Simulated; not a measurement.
Crystal: NaYbSe2.

```
CELL_PARAMETERS angstrom
2.02840 1.17110 6.92400
-2.02840 1.17110 6.92400
0.00000 -2.34219 6.92400
ATOMIC_POSITIONS crystal
Yb 0.50000 0.50000 0.50000
Se 0.75762 0.75762 0.75762
Se 0.24238 0.24238 0.24238
Na 0.00000 0.00000 0.00000
```

Base run:

```yaml
Program: an electronic-structure code
Functional: revPBE
Potentials_or_basis: built-in PAW
Cutoff: "420 eV (not typed: the program's choice for these potentials)"
k_mesh: 8 × 8 × 8
Occupations: fermi-dirac, width 0.05 eV
Spin: collinear spin, ferromagnetic start
Starting_moments: "[1.0, 0.0, 0.0, 0.0] μB"
```

Its results: band gap on the k mesh none (metal or under the smearing width); pressure 3.7 GPa; net moment 0.60 μB per cell; site moments Yb +0.43; Se +0.06; Na +0.00 μB; largest force 0.297 eV/Å.

**Question.** After a change of settings the same cell gave: band gap on the k mesh none (metal or under the smearing width); pressure 4.7 GPa; net moment 0.57 μB per cell; site moments Yb +0.41; Se +0.06; Na +0.00 μB; largest force 0.428 eV/Å. Which change was it?
A. functional from revPBE to PBEsol0; k mesh from 8 × 8 × 8 to 4 × 4 × 4
B. functional from revPBE to PBE0; k mesh from 8 × 8 × 8 to 4 × 4 × 4
C. functional from revPBE to BLYP

**Answer.** C.

Caveats: spin-orbit coupling is left out, which moves the levels of the heavy elements; without U or exact exchange the f levels are misplaced, which can close gaps and shift moments and volumes; the PAW data sets come from PBE, with cores solved anew for the run's functional, which leaves a small shift of forces and pressure.

Wall time of the runs with 4 atoms in the input: BLYP band structure, 30 s; revPBE band structure, 30 s; PBE0 band structure, 6.6 min; PBEsol0 band structure, 6.7 min. They ran on 2 threads of AMD EPYC 9R45 (Zen 5) or Intel Xeon Platinum 8488C (Sapphire Rapids). The times give a sense of scale, and aren't a controlled comparison. The hosts were shared with other jobs. The program was a development build.
